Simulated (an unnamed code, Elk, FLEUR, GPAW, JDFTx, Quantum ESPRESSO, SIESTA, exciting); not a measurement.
Li2S: programs and potentials compared

```xyz
3
Lattice="0.0000 2.8445 2.8445 2.8445 0.0000 2.8445 2.8445 2.8445 0.0000" Properties=species:S:1:pos:R:3 pbc="T T T"
S     0.0000    0.0000    0.0000
Li    4.2668    4.2668    4.2668
Li    1.4223    1.4223    1.4223
```

Alike in all runs: task band structure; functional LDA; k mesh 8 × 8 × 8; occupations fermi-dirac, width 0.05 eV; no spin polarisation; no spin-orbit coupling. LDA stands for any of its common fits. Pressure is positive in compression and, in plane waves, holds the error of the finite cutoff. Gaps are the smaller of the mesh's and the band path's.

```tsv
program and potentials	plane-wave cutoff (eV)	notes	band gap (eV)	pressure (GPa)
Quantum ESPRESSO, PseudoDojo 0.4.1 SR LDA standard	1007	4 valence electrons an atom on average	3.17	-2.65
Elk, all-electron APW+lo	-	-	3.17	-
FLEUR, all-electron, FLAPW	-	-	3.17	-
SIESTA, files PseudoDojo sr-lda-0.4.1-standard, DZP (energy shift 0.003 Ry; two zetas on semicore shells)	-	atomic basis; 4 valence electrons an atom on average	3.26	-1.41
JDFTx, PseudoDojo-SR-LDA-0.4.1-standard with smoothed tails	1007	4 valence electrons an atom on average	3.17	-
unnamed code, all-electron LAPW, scalar-relativistic	-	-	?	?
GPAW, the program's PAW data sets (release 1.2.1) made for this functional	800	2.67 valence electrons an atom on average	3.16	-1.94
Quantum ESPRESSO, GBRV 1.5 LDA	612	4 valence electrons an atom on average	3.17	-2.63
exciting, all-electron LAPW+lo, shipped species files, valence relativity zora	-	-	3.17	-
```

**Question.** Estimate from the other rows what the run with the unnamed code, all-electron LAPW, scalar-relativistic gave.

**Answer.** Band gap 3.17 eV; pressure -2.62 GPa. The other rows, which needn't bracket it: band gap 3.16 to 3.26; pressure -2.65 to -1.41.

Run times: LDA band structure in the unnamed code, 2.2 s on 2 threads. The hosts were shared with other jobs. The unnamed code was a development build. Quantum ESPRESSO was version 7.5.
